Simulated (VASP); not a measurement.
# TiPbO3 (Pm-3m) in VASP: settings compared

One crystal, TiPbO3, is run at these levels: RPBE+D3+U, BLYP+D3; tasks: band structure, electric field gradients.

All numbers are computed with VASP 6.6.1; they aren't measurements. Logs are shortened: lines on timing, memory, paths and dates and some standing lists are left out, and cuts for length are marked.

## (1) The structure

Symmetry: Pm-3m, No. 221, cubic system. Conventional cell: a = 3.969 Å, b = 3.969 Å, c = 3.969 Å, α = 90.00°, β = 90.00°, γ = 90.00°. Pb (site symmetry m-3m) is surrounded by 12 O at 2.81 Å. Ti (site symmetry m-3m) is surrounded by 6 O at 1.98 Å. Around O (site symmetry 4/mmm) lie 2 Ti at 1.98 Å.

Measurements of this composition are mostly on another form, of space group No. 99.

## (2) Band structure, RPBE+D3+U, non-collinear spin, ferromagnetic start (cell strained at random at fixed volume)

Input file POSCAR:

```
TiPbO3
1.0
    3.9418820000     -0.0673340000     -0.0186030000
   -0.0673340000      4.0367330000     -0.0092880000
   -0.0186030000     -0.0092880000      3.9306270000
Pb Ti O
1 1 3
Cartesian
    0.0000000000      0.0000000000      0.0000000000
    1.9279725000      1.9800555000      1.9513680000
   -0.0429685000      2.0137225000      1.9606695000
    1.9372740000      1.9846995000     -0.0139455000
    1.9616395000     -0.0383110000      1.9560120000
```

Input file INCAR.step1:

```
SYSTEM = TiPbO3
PREC = Accurate
ENCUT = 520
EDIFF = 1E-6
ISMEAR = -1
SIGMA = 0.02
LREAL = .FALSE.
LASPH = .TRUE.
NELM = 60
ALGO = Normal
ISIF = 2
LWAVE = .FALSE.
LCHARG = .TRUE.
LNONCOLLINEAR = .TRUE.
MAGMOM = 0 0 0 0.577 0.577 0.577 0 0 0 0 0 0 0 0 0
LORBIT = 11
LMAXMIX = 4
LDAU = .TRUE.
LDAUTYPE = 2
LDAUL = -1 2 -1
LDAUU = 0 4.5 0
LDAUJ = 0 0 0
LDAUPRINT = 1
GGA = RP
IVDW = 11
NBANDS = 59
```

Input file KPOINTS.step1:

```
regular mesh
0
G
  5 5 5
  0 0 0
```

Input file INCAR.step2:

```
SYSTEM = TiPbO3
PREC = Accurate
ENCUT = 520
EDIFF = 1E-6
ISMEAR = 0
SIGMA = 0.05
LREAL = .FALSE.
LASPH = .TRUE.
NELM = 60
ALGO = Normal
ISIF = 2
LWAVE = .FALSE.
LCHARG = .FALSE.
LNONCOLLINEAR = .TRUE.
MAGMOM = 0 0 0 0.577 0.577 0.577 0 0 0 0 0 0 0 0 0
LORBIT = 11
LMAXMIX = 4
LDAU = .TRUE.
LDAUTYPE = 2
LDAUL = -1 2 -1
LDAUU = 0 4.5 0
LDAUJ = 0 0 0
LDAUPRINT = 1
GGA = RP
IVDW = 11
NBANDS = 59
ICHARG = 11
```

Input file KPOINTS.step2:

```
path XGY,LGZ,NGM,RG
10
line-mode
reciprocal
 0.0000000000  0.0000000000 -0.5000000000  X
 0.0000000000  0.0000000000  0.0000000000  G

 0.0000000000  0.0000000000  0.0000000000  G
 0.0000000000  0.5000000000  0.0000000000  Y

 0.0000000000  0.5000000000 -0.5000000000  L
 0.0000000000  0.0000000000  0.0000000000  G

 0.0000000000  0.0000000000  0.0000000000  G
 0.5000000000 -0.5000000000  0.0000000000  Z

 0.5000000000 -0.5000000000 -0.5000000000  N
 0.0000000000  0.0000000000  0.0000000000  G

 0.0000000000  0.0000000000  0.0000000000  G
 0.5000000000  0.0000000000  0.0000000000  M

 0.5000000000  0.0000000000 -0.5000000000  R
 0.0000000000  0.0000000000  0.0000000000  G
```

Potentials or basis: VASP PAW PBE potentials, release 54 (Pb_d, Ti_sv, O).

Run with:

```bash
cat potpaw_PBE.54/Pb_d/POTCAR potpaw_PBE.54/Ti_sv/POTCAR potpaw_PBE.54/O/POTCAR > POTCAR
cp INCAR.step1 INCAR
cp KPOINTS.step1 KPOINTS
mpirun -np 1 vasp_ncl > vasp.out
cp INCAR.step2 INCAR
cp KPOINTS.step2 KPOINTS
mpirun -np 1 vasp_ncl > vasp.out
```

OUTCAR:

```text
SYSTEM = TiPbO3
   PREC = Accurate
   ENCUT = 520
   EDIFF = 1E-6
   ISMEAR = 0
   LREAL = .FALSE.
   LASPH = .TRUE.
   NELM = 60
   ISIF = 2
   LNONCOLLINEAR = .TRUE.
   LORBIT = 11
   GGA = RP
   IVDW = 11
   ICHARG = 11
 IVDW          = 11

 ion  position               nearest neighbor table
   1  0.000  0.000  0.000-   5 2.77   5 2.77   4 2.77   4 2.77   5 2.80   5 2.80   3 2.81   3 2.81
                             3 2.82   3 2.82   4 2.87   4 2.87   2 3.38   2 3.38   2 3.42   2 3.42
   2  0.500  0.500  0.500-   4 1.97   4 1.97   3 1.97   3 1.97   5 2.02   5 2.02   1 3.38   1 3.38
                             1 3.42   1 3.42   1 3.47   1 3.47   1 3.48   1 3.48
   3  0.000  0.500  0.500-   2 1.97   2 1.97   1 2.81   1 2.81   1 2.82   1 2.82
   4  0.500  0.500  0.000-   2 1.97   2 1.97   1 2.77   1 2.77   1 2.87   1 2.87
   5  0.500  0.000  0.500-   2 2.02   2 2.02   1 2.77   1 2.77   1 2.80   1 2.80

  LATTYP: Found a triclinic cell.
 ALAT       =     3.9425009374
 B/A-ratio  =     1.4552582529
 C/A-ratio  =     0.9970021715
 COS(alpha) =     0.0032404908
 COS(beta)  =     0.0094101791
 COS(gamma) =     0.7109064177

  Lattice vectors:

 A1 = (   3.9418820000,  -0.0673340000,  -0.0186030000)
 A2 = (   4.0092160000,  -4.1040670000,  -0.0093150000)
 A3 = (   0.0186030000,   0.0092880000,  -3.9306270000)

Analysis of symmetry for initial positions (statically):
=====================================================================
 Subroutine PRICEL returns:
 Original cell was already a primitive cell.

 Routine SETGRP: Setting up the symmetry group for a
 triclinic supercell.

 Subroutine GETGRP returns: Found  2 space group operations
 (whereof  2 operations were pure point group operations)
 out of a pool of  2 trial point group operations.

The static configuration has the point symmetry S_2 .

Analysis of symmetry for dynamics (positions and initial velocities):
=====================================================================
 Subroutine PRICEL returns:
 Original cell was already a primitive cell.

 Routine SETGRP: Setting up the symmetry group for a
 triclinic supercell.

 Subroutine GETGRP returns: Found  2 space group operations
 (whereof  2 operations were pure point group operations)
 out of a pool of  2 trial point group operations.

The dynamic configuration has the point symmetry S_2 .

Analysis of structural, dynamic, and magnetic symmetry:
=====================================================================
 Subroutine PRICEL returns:
 Original cell was already a primitive cell.

 Routine SETGRP: Setting up the symmetry group for a
 triclinic supercell.

 Subroutine GETGRP returns: Found  2 space group operations
 (whereof  2 operations were pure point group operations)
 out of a pool of  2 trial point group operations.

The overall configuration has the point symmetry S_2 .

 Subroutine INISYM returns: Found  2 space group operations
 (whereof  2 operations are pure point group operations),
 and found     1 'primitive' translations

----------------------------------------------------------------------------------------

                                     Primitive cell

  volume of cell :      62.5258

  direct lattice vectors                    reciprocal lattice vectors
     3.941882000 -0.067334000 -0.018603000     0.253763997  0.004235651  0.001211031
    -0.067334000  4.036733000 -0.009288000     0.004235651  0.247797124  0.000605587
    -0.018603000 -0.009288000  3.930627000     0.001211031  0.000605587  0.254419499

  length of vectors
     3.942500937  4.037305221  3.930681996     0.253802233  0.247834062  0.254423102
[... 101 lines left out ...]
  Thomas-Fermi vector in A             =   2.573101
   LORBIT       =     11    0 simple, 1 ext, 2 COOP (PROOUT), +10 PAW based schemes
 LDA+U is selected, type is set to LDAUTYPE =  2
   angular momentum for each species LDAUL =    -1    2   -1
   U (eV)           for each species LDAUU =   0.0  4.5  0.0
   J (eV)           for each species LDAUJ =   0.0  0.0  0.0
   GGA     = RP    functional components
   LHFCALC =     F    Hartree Fock is set to
   AEXX    =    0.0000 exact exchange contribution
   IVDW    =    11    specifies the selected vdW correction
   LEPSILON=     F    determine dielectric tensor
   LRPA    =     F    only Hartree local field effects (RPA)
 Gauss-broadening in eV      SIGMA  =   0.05
  energy-cutoff  :      520.00
  volume of cell :       62.53
 maximum number of plane-waves:      3408
 NGX is ok and might be reduce to    30

atom =   2  type =  2  l = 2

 onsite density matrix

spin component  1

  0.0951  0.0001  0.0025  0.0001 -0.0005      0.0000  0.0000  0.0000 -0.0000  0.0000
  0.0001  0.0956 -0.0002  0.0001  0.0003     -0.0000  0.0000 -0.0000 -0.0000 -0.0000
  0.0025 -0.0002  0.2465 -0.0004 -0.0067     -0.0000  0.0000 -0.0000 -0.0000 -0.0000
  0.0001  0.0001 -0.0004  0.1011 -0.0007      0.0000  0.0000  0.0000 -0.0000 -0.0000
 -0.0005  0.0003 -0.0067 -0.0007  0.2368     -0.0000  0.0000  0.0000  0.0000  0.0000
[... 19 lines left out ...]
  0.0951  0.0001  0.0025  0.0001 -0.0005     -0.0000 -0.0000 -0.0000 -0.0000  0.0000
  0.0001  0.0956 -0.0002  0.0001  0.0003      0.0000  0.0000  0.0000 -0.0000  0.0000
  0.0025 -0.0002  0.2465 -0.0004 -0.0067      0.0000 -0.0000  0.0000 -0.0000  0.0000
  0.0001  0.0001 -0.0004  0.1011 -0.0007      0.0000  0.0000  0.0000 -0.0000  0.0000
 -0.0005  0.0003 -0.0067 -0.0007  0.2368     -0.0000 -0.0000 -0.0000 -0.0000 -0.0000

 occupancies and eigenvectors

  o =  0.0951  v =  0.8611 -0.0963 -0.0142 -0.0062  0.0026  0.3735 -0.0417 -0.0061 -0.0027  0.0011      0.0000  0.0000  0.0000  0.0000 -0.0000  0.3261 -0.0365 -0.0054 -0.0024  0.0010
  o =  0.0951  v = -0.4958  0.0554  0.0082  0.0036 -0.0015  0.6486 -0.0725 -0.0107 -0.0047  0.0019      0.0000  0.0001  0.0000  0.0000 -0.0000  0.5664 -0.0633 -0.0093 -0.0041  0.0017
  o =  0.0956  v = -0.0962 -0.8625  0.0003  0.0238  0.0014 -0.0446 -0.4001  0.0001  0.0110  0.0006      0.0000 -0.0005 -0.0000  0.0000  0.0000 -0.0322 -0.2880  0.0001  0.0079  0.0005
  o =  0.0956  v = -0.0550 -0.4930  0.0002  0.0136  0.0008  0.0782  0.7007 -0.0003 -0.0193 -0.0011      0.0000  0.0005  0.0000 -0.0000 -0.0000  0.0561  0.5029 -0.0002 -0.0139 -0.0008
  o =  0.1011  v = -0.0089 -0.0230 -0.0024 -0.8682 -0.0043 -0.0039 -0.0102 -0.0011 -0.3862 -0.0019      0.0000 -0.0000 -0.0000 -0.0013 -0.0000 -0.0032 -0.0082 -0.0009 -0.3101 -0.0015
  o =  0.1011  v = -0.0051 -0.0131 -0.0014 -0.4953 -0.0024  0.0069  0.0180  0.0019  0.6804  0.0034      0.0000  0.0001  0.0000  0.0024  0.0000  0.0055  0.0143  0.0015  0.5393  0.0027
  o =  0.2333  v =  0.0047  0.0008  0.4346 -0.0055  0.8511 -0.0000 -0.0000 -0.0043  0.0001 -0.0085      0.0000  0.0000  0.0001 -0.0000  0.0002  0.0014  0.0003  0.1338 -0.0017  0.2621
  o =  0.2333  v = -0.0014 -0.0003 -0.1340  0.0017 -0.2622 -0.0001 -0.0000 -0.0139  0.0002 -0.0271      0.0000 -0.0000  0.0001  0.0000  0.0001  0.0047  0.0008  0.4343 -0.0055  0.8507
  o =  0.2500  v =  0.0078 -0.0011  0.4380 -0.0002 -0.2237 -0.0110  0.0015 -0.6190  0.0003  0.3161      0.0000  0.0000 -0.0000  0.0000  0.0000 -0.0083  0.0011 -0.4668  0.0002  0.2384
  o =  0.2500  v = -0.0137  0.0019 -0.7753  0.0003  0.3959 -0.0062  0.0008 -0.3497  0.0001  0.1786      0.0000  0.0000  0.0000  0.0000  0.0000 -0.0047  0.0006 -0.2638  0.0001  0.1346

 number of electron      43.9999986 magnetization      -0.0000046     -0.0000046     -0.0000046

 Free energy of the ion-electron system (eV)
  ---------------------------------------------------
  ext. energy  EPLUGINS =         0.00000000
  ---------------------------------------------------
  free energy    TOTEN  =       -29.04211055 eV

  energy without entropy =      -29.04211055  energy(sigma->0) =      -29.04211055

 E-fermi :   6.7968     XC(G=0): -11.2786

 val. band max:        6.4856150775   @ k =   0.0000   0.0000  -0.5000
 cond. band min:       8.6210803340   @ k =   0.0000   0.0000  -0.5000
 fundamental gap:      2.1354652565
 Fermi energy:         6.7967583345

 k-point     1 :       0.0000    0.0000   -0.5000
  band No.  band energies     occupation
      1     -51.8797      1.00000
      2     -51.8797      1.00000
      3     -28.0177      1.00000
      4     -28.0176      1.00000
      5     -27.9761      1.00000
      6     -27.9761      1.00000
[... 1405 lines left out ...]
     55      11.8140      0.00000
     56      11.8140      0.00000

 [... further k-points ...]

 [bands above 56 left out]

------------------------ aborting loop because EDIFF is reached ----------------------------------------

 Edisp (eV)   -1.63416

 E8    (eV) :    -0.3634

  FORCE on cell =-STRESS in cart. coord.  units (eV):
  Direction    XX          YY          ZZ          XY          YZ          ZX
  --------------------------------------------------------------------------------------
  -------------------------------------------------------------------------------------
  Total      10.22411     7.88497    10.65557     0.69202     0.22289    -0.10436
  in kB     261.98523   202.04636   273.04092    17.73251     5.71140    -2.67417
  external pressure =      245.69 kB  Pullay stress =        0.00 kB

 VOLUME and BASIS-vectors are now :
 -----------------------------------------------------------------------------
  energy-cutoff  :      520.00
  volume of cell :       62.53
      direct lattice vectors                 reciprocal lattice vectors
     3.941882000 -0.067334000 -0.018603000     0.253763997  0.004235651  0.001211031
    -0.067334000  4.036733000 -0.009288000     0.004235651  0.247797124  0.000605587
    -0.018603000 -0.009288000  3.930627000     0.001211031  0.000605587  0.254419499

 POSITION                                       TOTAL-FORCE (eV/Angst)
 -----------------------------------------------------------------------------------
      0.00000      0.00000      0.00000         0.000000      0.000000     -0.000000
      1.92797      1.98006      1.95137        -0.000000     -0.000000     -0.000000
     -0.04297      2.01372      1.96067         0.000000      0.000000     -0.000000
      1.93727      1.98470     -0.01395         0.000000     -0.000000     -0.000000
      1.96164     -0.03831      1.95601        -0.000000      0.000000      0.000000
 -----------------------------------------------------------------------------------
    total drift:                                0.000000      0.000000      0.000000

  FREE ENERGIE OF THE ION-ELECTRON SYSTEM (eV)
  ---------------------------------------------------
  free  energy   TOTEN  =       -30.6762713970 eV

  energy  without entropy=      -30.6762713970  energy(sigma->0) =      -30.67627140

 total charge

# of ion       s       p       d       tot
------------------------------------------
    1        1.501   0.350   9.842  11.693
    2        2.154   6.412   1.013   9.580
    3        1.570   3.641   0.000   5.211
    4        1.571   3.641   0.000   5.212
    5        1.571   3.614   0.000   5.185
--------------------------------------------------
tot          8.368  17.658  10.855  36.881

 magnetization (x)

# of ion       s       p       d       tot
------------------------------------------
    1       -0.000   0.000  -0.000   0.000
    2       -0.000   0.000   0.000   0.000
    3       -0.000  -0.000   0.000  -0.000
    4       -0.000  -0.000   0.000  -0.000
    5       -0.000  -0.000   0.000  -0.000
--------------------------------------------------
tot         -0.000   0.000   0.000   0.000

 magnetization (y)

# of ion       s       p       d       tot
------------------------------------------
    1       -0.000   0.000  -0.000   0.000
    2       -0.000   0.000   0.000   0.000
    3       -0.000  -0.000   0.000  -0.000
    4       -0.000  -0.000   0.000  -0.000
    5        0.000  -0.000   0.000  -0.000
--------------------------------------------------
tot         -0.000  -0.000   0.000  -0.000

 magnetization (z)

# of ion       s       p       d       tot
------------------------------------------
    1        0.000  -0.000  -0.000  -0.000
    2       -0.000   0.000   0.000  -0.000
    3        0.000   0.000   0.000   0.000
    4        0.000   0.000   0.000   0.000
    5        0.000   0.000   0.000   0.000
--------------------------------------------------
tot         -0.000   0.000   0.000   0.000
```

It took 7.8 min on 1 thread of AMD EPYC 9R45 (Zen 5), shared host; peak memory 0.48 GiB.

Results:

```
Band gap along the path    : 2.14 eV, direct
Net moment                 : 0.00 μB per cell
Dispersion energy per atom : -0.327 eV
```

Levels at the corners of the path, in eV from the valence-band top:
| point | band 40 | band 41 | band 42 | band 43 | band 44 | band 45 | band 46 | band 47 | band 48 | band 49 |
| --- | --- | --- | --- | --- | --- | --- | --- | --- | --- | --- |
| X | -1.18 | -0.87 | -0.87 | 0.00 | 0.00 | 2.14 | 2.14 | 2.78 | 2.78 | 3.63 |
| Γ | -1.11 | -1.07 | -1.07 | -0.98 | -0.98 | 2.20 | 2.20 | 2.22 | 2.22 | 2.25 |
| Γ | -1.11 | -1.07 | -1.07 | -0.98 | -0.98 | 2.20 | 2.20 | 2.22 | 2.22 | 2.25 |
| Y | -1.05 | -0.96 | -0.96 | -0.16 | -0.16 | 2.22 | 2.22 | 2.87 | 2.87 | 3.60 |
| L | -2.26 | -1.38 | -1.38 | -0.33 | -0.33 | 3.62 | 3.62 | 3.84 | 3.84 | 4.38 |
| Γ | -1.11 | -1.07 | -1.07 | -0.98 | -0.98 | 2.20 | 2.20 | 2.22 | 2.22 | 2.25 |
| Γ | -1.11 | -1.07 | -1.07 | -0.98 | -0.98 | 2.20 | 2.20 | 2.22 | 2.22 | 2.25 |
| Z | -2.27 | -1.36 | -1.36 | -0.33 | -0.33 | 3.62 | 3.62 | 3.83 | 3.83 | 4.36 |
| N | -0.41 | -0.39 | -0.39 | -0.31 | -0.31 | 4.09 | 4.09 | 4.10 | 4.10 | 4.19 |
| Γ | -1.11 | -1.07 | -1.07 | -0.98 | -0.98 | 2.20 | 2.20 | 2.22 | 2.22 | 2.25 |
| Γ | -1.11 | -1.07 | -1.07 | -0.98 | -0.98 | 2.20 | 2.20 | 2.22 | 2.22 | 2.25 |
| M | -1.05 | -1.01 | -1.01 | 0.00 | 0.00 | 2.22 | 2.22 | 2.70 | 2.70 | 3.63 |
| R | -2.27 | -1.61 | -1.61 | -0.28 | -0.28 | 3.81 | 3.81 | 3.85 | 3.85 | 4.41 |
| Γ | -1.11 | -1.07 | -1.07 | -0.98 | -0.98 | 2.20 | 2.20 | 2.22 | 2.22 | 2.25 |

Moments on the atoms (μB; x, y, z):
```
Pb  0.00 0.00 0.00
Ti  0.00 0.00 0.00
O   0.00 0.00 0.00
O   0.00 0.00 0.00
O   0.00 0.00 0.00
```

Caveat: the log is that of the step along the path at fixed density, whose energy, stress, charges and moments have no meaning; the PAW data sets were made with another functional, which shifts forces and pressure a little; spin-orbit coupling is left out, which moves the levels of the heavy elements. The state reached can hang on the start; a lower one may exist.

(Part 1 of 2 ends here.)
